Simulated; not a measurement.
Crystal: BaHCl.

```xyz
6
Lattice="4.4080 0.0000 0.0000 0.0000 4.4080 0.0000 0.0000 0.0000 7.2020" Properties=species:S:1:pos:R:3 pbc="T T T"
Ba    2.2040    0.0000    5.6536
Ba    0.0000    2.2040    1.5484
Cl    2.2040    0.0000    2.5207
Cl    0.0000    2.2040    4.6813
H     2.2040    2.2040    0.0000
H     0.0000    0.0000    0.0000
```

Base run:

- Program: an electronic-structure code
- Functional: LDA
- Potentials or basis: built-in PAW
- Cutoff: 420 eV (not typed: the program's choice for these potentials)
- k mesh: 6 × 6 × 4
- Occupations: fermi-dirac, width 0.05 eV
- Spin: no spin polarisation

Its results: band gap on the k mesh 2.99 eV, direct; pressure -3.1 GPa; largest force 0.213 eV/Å.

The run is repeated on the same cell with these changes: functional from LDA to r2SCAN; cutoff from 420 eV (not typed: the program's choice for these potentials) to 500 eV (not typed: the program's choice for these potentials). What comes out?

Band gap on the k mesh 3.65 eV, direct; pressure 0.1 GPa; largest force 0.368 eV/Å.

r2SCAN gives the wider gap, since meta-GGAs in the generalised Kohn-Sham scheme recover part of the derivative discontinuity.

Caveats: spin-orbit coupling is left out, which moves the levels of the heavy elements; the PAW data sets come from PBE, with cores solved anew for the run's functional, which leaves a small shift of forces and pressure.

Wall time of the runs with 6 atoms in the input: LDA band structure, 22 s; r2SCAN band structure, 29 s. They ran on 2 threads of Arm Neoverse V1. Launch command: `dft run input.yaml --threads 2 --pin off --max-ram 5632MiB --backend cpu --events-out ev --progress --plain --runs-dir out`. The times give a sense of scale, and aren't a controlled comparison. The hosts were shared, and the program was a development build.
